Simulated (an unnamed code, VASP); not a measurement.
Two plane-wave programs on LiH3O2

```
Li H O
1.0
     3.68500   -4.13000    0.00000
     3.68500    4.13000    0.00000
    -1.10672    0.00000    2.99187
Li H O
2 6 4
Direct
  0.65351 0.34649 0.50000
  0.34649 0.65351 0.50000
  0.98189 0.24499 0.13971
  0.75501 0.01811 0.86029
  0.01811 0.75501 0.86029
  0.24499 0.98189 0.13971
  0.26287 0.26287 0.67166
  0.73713 0.73713 0.32834
  0.79235 0.20765 0.00000
  0.20765 0.79235 0.00000
  0.28411 0.28411 0.38664
  0.71589 0.71589 0.61336
```

Alike in both runs: functional PBE; k mesh 4 × 4 × 7; occupations fermi-dirac, width 0.02 eV; no spin polarisation.

The unnamed code relaxed the structure, and its values are those at the end. VASP's run is a single point on that final structure, the one shown.

|  | VASP | unnamed code |
| --- | --- | --- |
| version | VASP 6.6.1 | unnamed code |
| potentials or method | VASP PAW PBE potentials, release 64 (Li_sv, H, O) | plane-wave PAW, scalar-relativistic |
| plane-wave cutoff (eV) | 520 | 420 |
| valence electrons in the cell | 36 | 36 |

The unnamed code gave:

| Quantity | Value |
| --- | --- |
| gap on the k mesh at the Fermi level (eV) | 4.91 |
| rms of the force components (eV/Å) | 0.006 |

Problem. Estimate VASP's values.

Solution. gap on the k mesh at the Fermi level (eV): 4.91; rms of the force components (eV/Å): 0.047.

The unnamed code warned: «stress_scf_threshold_loose».

Caveats: an odd mesh through Γ misses points on the zone boundary, where band edges often lie.

Time and hardware:

- unnamed code: 41 s of wall time on 1 thread of an Arm Neoverse V1, started by `dft run input.yaml --threads 1 --pin off --max-ram 2560MiB --backend cpu --events-out ev --progress --plain --runs-dir out`.

Each time is that of a single run on a shared host, so it is rough. The unnamed code's time covers its whole relaxation, of 7 steps. The unnamed code was a development build.
